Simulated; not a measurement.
# InAs (P6_3mc): further runs

One crystal, InAs, is run at these levels: PBE; tasks: single point.

All numbers are computed with an electronic-structure code; they aren't measurements. Logs are shortened: lines on timing, memory, paths and dates and some standing lists are left out, and cuts for length are marked.

## 1. Starting point

Symmetry: P6_3mc, No. 186, hexagonal system. Conventional cell: a = 4.311 Å, b = 4.311 Å, c = 7.089 Å, α = 90.00°, β = 90.00°, γ = 120.00°. Around In (site symmetry 3m) lie 4 As at 2.64 to 2.65 Å. As (site symmetry 3m) is surrounded by 4 In at 2.64 to 2.65 Å.

Measurements of this composition are mostly on another form, of space group No. 216.

## 2. Single point, PBE

input.yaml

```yaml
crystal:
  lattice:
    - [4.3113997005, 0.0, 0.0]
    - [-2.1556998503, 3.7337816665, 0.0]
    - [0.0, 0.0, 7.08878558]
  atoms:
    - { symbol: In, position: [0.3333333333, 0.6666666667, 0.00058814] }
    - { symbol: In, position: [0.6666666667, 0.3333333333, 0.50058814] }
    - { symbol: As, position: [0.3333333333, 0.6666666667, 0.37491186] }
    - { symbol: As, position: [0.6666666667, 0.3333333333, 0.87491186] }
kpoints:
  mp_grid: { grid: [7, 7, 4] }
scf:
  occupations: { method: gaussian, width: 0.026 }
hamiltonian:
  xc: pbe
  pseudopotentials: { kind: all_electron, lapw: { basis_error: 0.002 } }
output:
  forces: true
  stress: true
  eigenvalues: true
```

Potentials or basis: all-electron LAPW, scalar-relativistic.

Started as:

```
$ dft run input.yaml --threads 2 --pin off --max-ram 6144MiB --backend cpu --events-out ev --progress --plain --runs-dir out
```

The log of the run:

```text
Warning: RAYON_NUM_THREADS=2 ignored (pool sized by the plan → 2); use --threads N
LAPW: plane waves up to 8.159 Å⁻¹, error target 2.0e-3 eV per atom; small_component_spin mean_spin; As in spheres of 1.276 Å, 23 of its electrons in bands, Dirac shells []; In in spheres of 1.367 Å, 21 of its electrons in bands, Dirac shells [] (how accurate: hamiltonian.pseudopotentials.lapw.basis_error, Limitations)
Engine: dft, aarch64-unknown-linux-gnu
Pseudopotentials: kind: all_electron
Pseudopotential: In, LAPW, valence charge 21, lapw/all_electron/scalar/gaussian/In, Koelling and Harmon's equation, gaussian nucleus
Pseudopotential: As, LAPW, valence charge 23, lapw/all_electron/scalar/gaussian/As, Koelling and Harmon's equation, gaussian nucleus
Functional definition: PBE
  parameter kappa = 0.804
  parameter beta = 0.06672455060314922
  exchange = pbe_x(kappa = kappa, mu = beta*pi^2/3)
  correlation = pbe_c(beta = beta)
Crystal: 4 atoms, lattice volume = 114.114 Å³
Basis set: ecut = 253.6165338438736 eV, 1099 PW (Γ), exchange–correlation at level 2
Bands: 53, of which v1, the nominal top of the filled ones, is band 44 counted from 1 (43 counted from 0)
Symmetry: 12 space group operations
Space group: P63mc (ITA 186), of the structure as read, at distance tolerance 4.9e-5 Å
k-points: 24 of 196 (time reversal used)
Non-local potential: In, projectors of the file, none
Non-local potential: As, projectors of the file, none
Initial density: superposition of atomic densities (chi_scale 0.1, normalization cell, long waves kept (reshape's long-wave potential 0.00 eV rms))
Initial wavefunctions: plane waves of lowest kinetic energy (no species holds an atomic orbital)
Functional: x = pbe(κ = 0.804, μ = 0.2195149727645171), c = pbe(β = 0.06672455060314922)
iter 1 solved again at ethr=1.98e-3 eV; its pass at ethr=1.00e-1 eV (dr2=1.74e0 eV) is discarded
SCF iter   1: F=—  HF=-443141.235223 eV  |F-HF|=—  |Δ(HF+E_count)|=         —  Δρ=2.83e-2  dr2=1.75e0  ethr=1.98e-3  ⟨swp⟩=2.0  Hψ=8014  notcnv=0
preconditioner: auto → Resta (q_TF=auto, 2.613 Å⁻¹)  ε∞=3.0  [insulator: Δε(μ)=0.041 eV  Ē_g=14.596 eV  σ=0.026 eV  W_gap=0.73  n_scr=34 (ndim 8)  ℏωp=20.9 eV  f_vac=0.142  D(μ)=0.33/eV (n_scr^D=0)  ε∞_Penn≈3.0]
SCF iter   2: F=—  HF=-443140.756552 eV  |F-HF|=—  |Δ(HF+E_count)|=   4.79e-1  Δρ=1.37e-2  dr2=3.67e-1  ethr=1.98e-3  ⟨swp⟩=2.0  Hψ=3822  notcnv=0
SCF iter   3: F=—  HF=-443140.703697 eV  |F-HF|=—  |Δ(HF+E_count)|=   5.29e-2  Δρ=5.69e-3  dr2=6.69e-2  ethr=4.17e-4  ⟨swp⟩=2.0  Hψ=3798  notcnv=0
iter 4 solved again at ethr=6.64e-6 eV; its pass at ethr=7.60e-5 eV (dr2=5.84e-3 eV) is discarded
SCF iter   4: F=—  HF=-443140.701861 eV  |F-HF|=—  |Δ(HF+E_count)|=         —  Δρ=1.61e-3  dr2=5.84e-3  ethr=6.64e-6  ⟨swp⟩=2.0  Hψ=6379  notcnv=0
the basis was enlarged: its passes take 236.7 KiB over the memory plan, 2 of 2 planned eigensolver slots
SCF iter   5: F=—  HF=-443140.702274 eV  |F-HF|=—  |Δ(HF+E_count)|=   4.13e-4  Δρ=5.15e-4  dr2=5.44e-4  ethr=6.64e-6  ⟨swp⟩=3.0  Hψ=3843  notcnv=0
SCF iter   6: F=—  HF=-443140.702978 eV  |F-HF|=—  |Δ(HF+E_count)|=   7.04e-4  Δρ=2.45e-4  dr2=1.06e-4  ethr=6.18e-7  ⟨swp⟩=3.0  Hψ=3785  notcnv=0
SCF iter   7: F=—  HF=-443140.703150 eV  |F-HF|=—  |Δ(HF+E_count)|=   1.72e-4  Δρ=7.53e-5  dr2=1.00e-5  ethr=1.21e-7  ⟨swp⟩=3.0  Hψ=3789  notcnv=0
SCF iter   8: F=—  HF=-443140.703186 eV  |F-HF|=—  |Δ(HF+E_count)|=   3.64e-5  Δρ=1.77e-5  dr2=5.41e-7  ethr=1.14e-8  ⟨swp⟩=3.0  Hψ=3776  notcnv=0
SCF iter   9: F=-443140.703189 eV  HF=-443140.703188 eV  |F-HF|=8.55e-8  |Δ(HF+E_count)|=   2.04e-6  Δρ=5.27e-6  dr2=4.94e-8  ethr=6.14e-10  ⟨swp⟩=3.0  Hψ=3778  notcnv=0
SCF 1 converged in 9 iterations: F = -443140.703189 eV  dr2 = 4.94e-8
SCF converged after 9 iterations
Free energy (F): -443140.703189 eV
Harris-Foulkes:  -443140.703188 eV  (|F-HF|=8.55e-8)
Internal energy: -443140.703039 eV  (E = F + TS)
E sigma→0 (E₀):  -443140.703114 eV
Entropy (-TS):   -0.000150 eV (-0.037 meV/atom)
Fermi energy:    9.238845 eV
--- Per-component energies (eV) ---
  E_band       = -3868.177951
  E_kinetic    = 461771.153605
  E_xc         = -13271.166876
  E_electrostatic = -891640.689768  (all electrons and nuclei)
  E_smearing   = -0.000150  (= −TS)
  E_closure    = 0.000000  (closes the sum)
  E_atoms      = -443125.370150  (free atoms, spherical and without spin; not in F)
  Σ components = -443140.703189   (vs F -443140.703189, Δ=0.00e0)
  Basis errors (estimates in eV, not in F): energy 8.5e-4 per atom: plane waves 7.7e-4 (4.6e-4 summed), levels above the bands 0.0e0, relativity 8.8e-8, radial functions 8.3e-5, core shells 2.7e-7; eigenvalues (radial functions only) 1.5e-6; not estimated: angular momenta, meshes, grids; target (lapw.basis_error) 2.0e-3; muffin-tin radii As 1.276 Å, In 1.367 Å
--- Forces (eV/Å), atoms counted from 1 ---
  atom   1  In     0.00000000     0.00000000     0.01021069
  atom   2  In     0.00000000    -0.00000000     0.01021069
  atom   3  As     0.00000000     0.00000000    -0.01021929
  atom   4  As     0.00000000     0.00000000    -0.01021929
  max |Σ_I F_I| component: 1.72e-5 eV/Å
--- Stress (GPa, compression-positive) ---
        1.997370      -0.000000       0.000000
       -0.000000       1.997370       0.000000
        0.000000       0.000000       1.926182
  P = ⅓ Tr σ = 1.9736 GPa (19.736 kbar)
--- Band table (eV; the first three rows and the last of 24) ---
  k-point 0: bands = ["-175.3314", "-175.3314", "-118.7049", "-118.7049", "-118.7019", "-118.7019", "-118.7019", "-118.7019", "-105.9735", "-105.9735", "-64.4592", "-64.4591", "-64.4585", "-64.4585", "-64.4585", "-64.4585", "-25.7464", "-25.7464", "-25.7445", "-25.7445", "-25.7445", "-25.7445", "-25.7380", "-25.7380", "-25.7378", "-25.7378", "-5.2520", "-5.1434", "-5.1396", "-5.1396", "-5.1217", "-5.1217", "-5.0414", "-5.0414", "-5.0211", "-5.0211", "-2.4797", "-1.1097", "3.5833", "8.2352", "8.2352", "8.8911", "9.1447", "9.2388", "9.2388", "9.9137", "12.9886", "12.9886", "13.2775", "14.5177", "14.5177", "16.3894", "16.7772"]
  k-point 1: bands = ["-175.3314", "-175.3314", "-118.7049", "-118.7049", "-118.7019", "-118.7019", "-118.7019", "-118.7019", "-105.9735", "-105.9735", "-64.4592", "-64.4591", "-64.4585", "-64.4585", "-64.4585", "-64.4585", "-25.7464", "-25.7464", "-25.7445", "-25.7445", "-25.7444", "-25.7444", "-25.7380", "-25.7380", "-25.7378", "-25.7378", "-5.2368", "-5.1602", "-5.1375", "-5.1375", "-5.1248", "-5.1248", "-5.0380", "-5.0380", "-5.0236", "-5.0236", "-2.3291", "-1.3877", "4.1528", "7.2429", "8.3580", "8.3580", "9.0601", "9.0601", "10.0693", "10.3798", "13.1570", "13.1640", "13.1640", "14.2029", "14.2029", "15.8213", "16.6852"]
  k-point 2: bands = ["-175.3314", "-175.3314", "-118.7049", "-118.7049", "-118.7019", "-118.7019", "-118.7019", "-118.7019", "-105.9735", "-105.9735", "-64.4591", "-64.4591", "-64.4585", "-64.4585", "-64.4585", "-64.4585", "-25.7464", "-25.7464", "-25.7444", "-25.7444", "-25.7444", "-25.7444", "-25.7379", "-25.7379", "-25.7379", "-25.7379", "-5.1992", "-5.1992", "-5.1316", "-5.1316", "-5.1316", "-5.1316", "-5.0303", "-5.0303", "-5.0303", "-5.0303", "-1.9152", "-1.9152", "5.5241", "5.5241", "8.6823", "8.6823", "8.6823", "8.6823", "10.4495", "10.4495", "13.6238", "13.6238", "13.6238", "13.6238", "14.1702", "14.1702", "17.3528"]
  k-point 23: bands = ["-175.3314", "-175.3314", "-118.7049", "-118.7049", "-118.7019", "-118.7019", "-118.7019", "-118.7019", "-105.9735", "-105.9735", "-64.4591", "-64.4591", "-64.4585", "-64.4585", "-64.4585", "-64.4585", "-25.7462", "-25.7462", "-25.7445", "-25.7445", "-25.7444", "-25.7444", "-25.7378", "-25.7378", "-25.7377", "-25.7377", "-5.2755", "-5.2755", "-5.1001", "-5.1001", "-5.0954", "-5.0954", "-5.0384", "-5.0384", "-5.0293", "-5.0293", "-0.7551", "-0.7551", "3.6483", "3.6483", "6.3000", "6.3000", "7.7585", "7.7585", "11.3666", "11.3666", "13.8229", "13.8229", "14.4826", "14.4826", "15.7063", "15.7063", "17.7777"]
```

It took 28 s on 2 threads of Arm Neoverse V2, shared host; peak memory 0.47 GiB.

Results:

- Free energy: -443140.7032 eV
- Pressure: 2.0 GPa
- Largest force: 0.010 eV/Å
- Band gap on the k mesh: none (metal or under the smearing width)

Forces in eV/Å, atoms in the order of the input:
```
In   0.000  0.000  0.010
In   0.000  0.000  0.010
As   0.000  0.000 -0.010
As   0.000  0.000 -0.010
```

Caveat: this crystal is a semiconductor, whose small gap the functional closes, so the metal is an error of the method.

## 3. Single point, PBE

input.yaml: that of step 2 with these lines changed.

```diff
@@ -13,3 +13,3 @@
 scf:
-  occupations: { method: gaussian, width: 0.026 }
+  occupations: { method: gaussian, width: 0.029 }
 hamiltonian:
```

Potentials or basis: all-electron LAPW, scalar-relativistic.

Started as:

```
$ dft run input.yaml --threads 2 --pin off --max-ram 6144MiB --backend cpu --events-out ev --progress --plain --runs-dir out
```

Run time: 29 s. Hardware: 2 threads of Arm Neoverse V2, shared host; peak memory 0.47 GiB.

Results (log left out):

- Free energy: -443140.7032 eV
- Pressure: 2.0 GPa
- Largest force: 0.010 eV/Å
- Band gap on the k mesh: none (metal or under the smearing width)

Forces on the atoms (eV/Å):
```
In   0.000  0.000  0.010
In   0.000  0.000  0.010
As   0.000  0.000 -0.010
As   0.000  0.000 -0.010
```

Levels at points of the mesh, in eV from the Fermi level:
| k point | band 41 | band 42 | band 43 | band 44 | band 45 | band 46 | band 47 | band 48 |
| --- | --- | --- | --- | --- | --- | --- | --- | --- |
| (0.00, 0.00, 0.00) | -1.00 | -0.35 | -0.09 | 0.00 | 0.00 | 0.67 | 3.75 | 3.75 |
| (0.00, 0.00, -0.50) | -0.56 | -0.56 | -0.56 | -0.56 | 1.21 | 1.21 | 4.38 | 4.38 |

Caveat: this crystal is a semiconductor, whose small gap the functional closes, so the metal is an error of the method.
